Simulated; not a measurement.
Runs of the program on EuGe3Ir. The structure is tetragonal, space group I4mm (No. 107). Conventional cell: a = 4.472 Å, b = 4.472 Å, c = 10.135 Å, α = 90.00°, β = 90.00°, γ = 90.00°. Ir (site symmetry 4mm) has 5 Ge at 2.40 to 2.47 Å as nearest neighbours. Eu (site symmetry 4mm) is surrounded by 12 Ge at 3.28 to 3.42 Å and 5 Ir at 3.52 Å. Ge (site symmetry 4mm) has 1 Ir at 2.40 Å as nearest neighbours. Around Ge (site symmetry 2mm) lie 2 Ir at 2.47 Å and 2 Ge at 2.77 Å. The cell is a database's computed one.

```csv
task,level,spin,cell,k mesh,smearing,points for each segment of the path,gap on the mesh (eV),pressure (GPa),moment (μB),largest force (eV/Å)
relaxation of cell and atoms,BLYP+D3(BJ),"collinear, ferromagnetic start",relaxed,8 × 8 × 8,fermi-dirac 0.05 eV,-,-,0.0,6.74,-
single point,PBE,"collinear, ferromagnetic start",as given,8 × 8 × 8,gaussian 0.015 eV,-,none,-0.3,6.78,(b)
band structure,PBEsol,"non-collinear, ferromagnetic start, SOC",as given,6 × 6 × 6,fermi-dirac 0.05 eV,14,none,-4.9,6.69,0.17
band structure,PBE,"non-collinear, ferromagnetic start, SOC",as given,6 × 6 × 6,fermi-dirac 0.05 eV,14,none,-0.5,6.70,(a)
band structure,LDA,"collinear, ferromagnetic start",as given,8 × 8 × 8,fermi-dirac 0.05 eV,14,none,-7.3,6.75,0.16
```

Alike in all rows: potentials or basis built-in PAW; cutoff (eV) 420.

Question: Fill in the values left out.

Answer: (a) 0.18; (b) 0.14.

Caveats: without U or exact exchange the f levels are misplaced, which can close gaps and shift moments and volumes; the PAW data sets come from PBE, with cores solved anew for the run's functional, which leaves a small shift of forces and pressure (some runs); the thresholds are loose for stress (some runs); the plane-wave basis is chosen anew once the cell has moved, so the energies of steps on either side of that aren't comparable (some runs); spin-orbit coupling is left out, which moves the levels of the heavy elements (some runs).

A k mesh can miss the band edges, and rows without SOC leave out spin-orbit coupling on Eu, Ge, Ir.

A gap of «none» marks a metal or a gap under the smearing width.

Wall time of the runs with 5 atoms in the input: PBE single point, 37 s; LDA band structure, 1.7 min; BLYP+D3(BJ) cell relaxation, 2 min; PBEsol band structure with spin-orbit coupling, 4.2 min; PBE band structure with spin-orbit coupling, 21 min. They ran on 2 threads of Intel Xeon Platinum 8375C (Ice Lake) or Intel Xeon Platinum 8488C (Sapphire Rapids). Launch command: `dft run input.yaml --threads 2 --pin off --max-ram 5632MiB --backend cpu --events-out ev --progress --plain --runs-dir out`. The times give a sense of scale, and aren't a controlled comparison. The hosts were shared with other jobs. The program was a development build.
